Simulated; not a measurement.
**ScCd: how the free axis answers a strain**

ScCd, Pm-3m, a = 3.543 Å. The structure is a Materials Project entry; whether it is the stable form wasn't checked. The program: PBE, PAW, 420 eV, Γ-centred 12×12×12 mesh on 2 atoms, Gaussian smearing 0.10 eV; no spin polarisation. Series: biaxial strain in the a-b plane, c and atoms relaxed; x is the strain in per cent. y is the change of c in per cent of 3.543 Å.

| x (%) | y (%) |
| --- | --- |
| -3.0 | 4.68 |
| -2.0 | ? |
| -1.0 | 1.38 |
| 0.0 | 0.00 |
| 1.0 | -1.31 |
| 2.0 | -2.50 |
| 3.0 | -3.63 |

Question: Fit y = c1 x + c2 x² to the other rows, say what c1 measures, and predict the missing y.

Answer: Least squares on the rows shown. y = −1.379 x + 0.05861 x². With no stress along c, c1 = −2C12/C11 = -1.379. At x = -2.0 the fit asked for gives 2.99 %. The run gave 2.94 %, so the fit is 0.05 % too high, within twice the rms miss on the fitted rows (0.03 %).

Wall time of the runs with 2 atoms in the input, where recorded: PBE single point, 3.1 s; PBE cell relaxation (6 runs), 12 to 15 s each. They ran on one thread (processor not recorded). This isn't a like-for-like benchmark. The program was a development build.
